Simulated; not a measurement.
# Polymorphs of Te₂Pt

These are results of DFT PBE, scalar-relativistic, plane waves, PAW, not measurements. Settings: cutoff 420 eV, Γ-centred meshes no coarser than 0.19 Å⁻¹ for metals and 0.3 Å⁻¹ for insulators (2π included), Gaussian smearing.

All energies are static (0 K, no zero-point motion). Only the structures computed here compete, so a lower one can exist. For metals, differences of a few meV/atom aren't resolved. No dispersion correction is applied, so the spacing between layers, chains or molecules is poorly fixed, and with it the volume and density (Te2Pt R-3m). Spin–orbit coupling is left out. No run is spin-polarised.

```tsv
#	started from	space group	atoms	V (Å³/atom)	ΔE (meV/atom)	gap on mesh (eV)
1	database cell	P-3m1 (No. 164)	3	26.0	0	0.00
2	cadmium chloride type	R-3m (No. 166)	3	29.1	20	0.00
3	cubic Laves (C15) type	Fd-3m (No. 227)	6	26.1	1491	0.00
```

The lowest structure: Space group P-3m1 (No. 164), trigonal, a = 4.088 Å, c = 5.395 Å. Te has 3 Pt at 2.73 Å; Pt has 6 Te at 2.73 Å. Its energy against the elements is -0.39 eV/atom. Formation energies are uncorrected and refer to the lowest elemental structures computed at the same level.

```
Te Pt
1.0
     4.08819    0.00000    0.00000
    -2.04410    3.54048    0.00000
     0.00000    0.00000    5.39457
Te Pt
2 1
Direct
  0.33333 0.66667 0.25272
  0.66667 0.33333 0.74728
  0.00000 0.00000 0.00000
```

The second: Space group R-3m (No. 166), trigonal, a = 4.030 Å, c = 18.632 Å. Te is coordinated by 3 Pt at 2.71 Å; Pt is coordinated by 6 Te at 2.71 Å.

Time and hardware: 7 of the runs behind this took 4.2 s to 2.4 min of wall time each (median 54 s), on 1 to 4 threads of Intel Xeon 6975P-C (Granite Rapids), where recorded. Some hosts were shared, and the program was a development build.
